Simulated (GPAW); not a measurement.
Crystal: SiGe.

```
Ge Si
1.0
     3.90445    0.00000    0.00000
    -1.95223    3.38135    0.00000
     0.00000    0.00000    6.45078
Ge Si
2 2
Direct
  0.33333 0.66667 0.00039
  0.66667 0.33333 0.50039
  0.33333 0.66667 0.37461
  0.66667 0.33333 0.87461
```

The cell comes from a database or a generator and needn't be the stable form of this composition.

| Item | Value |
| --- | --- |
| Program | GPAW 26.7.0 |
| Task | single point |
| Functional | PBEsol |
| Potentials or basis | PAW data sets generated in the run's folder for this functional |
| Cutoff | 600 eV |
| Basis | pw |
| k mesh | 8 × 8 × 4 |
| Occupations | fermi-dirac, width 0.05 eV |
| Spin | no spin polarisation |

On this cell: pressure 0.4 GPa; largest force 0.015 eV/Å; band gap on the k mesh 0.34 eV, indirect (least direct gap 0.41 eV).

The same run follows on a disturbed copy (atoms moved at random, drawn with an rms of 0.05 Å):

```
Ge Si
1.0
     3.90445    0.00000    0.00000
    -1.95223    3.38135    0.00000
     0.00000    0.00000    6.45078
Ge Si
2 2
Direct
  0.31957 0.65814 0.99463
  0.65696 0.32874 0.50129
  0.34568 0.67279 0.37556
  0.68622 0.33975 0.86965
```

Problem. What changes?

Solution. The energy moves by +33.2 meV/atom; pressure 0.8 GPa; largest force 1.646 eV/Å; band gap on the k mesh 0.14 eV, indirect (least direct gap 0.25 eV).

Forces on the atoms (eV/Å):
```
Ge   1.387  0.736  0.495
Ge   0.758  0.412 -0.254
Si  -0.763 -0.423 -0.402
Si  -1.383 -0.725  0.162
```

Stress tensor (GPa, compression positive):
```
1.30 0.73 2.12
0.73 0.63 1.12
2.12 1.12 0.35
```

A k mesh can miss the band edges.

Cost: of two timed runs behind this (PBEsol single point; inputs of 4 atoms), the shorter needed 30 s of wall time and the longer 99 s, on one thread of Arm Neoverse V2. The hosts were shared with other jobs.
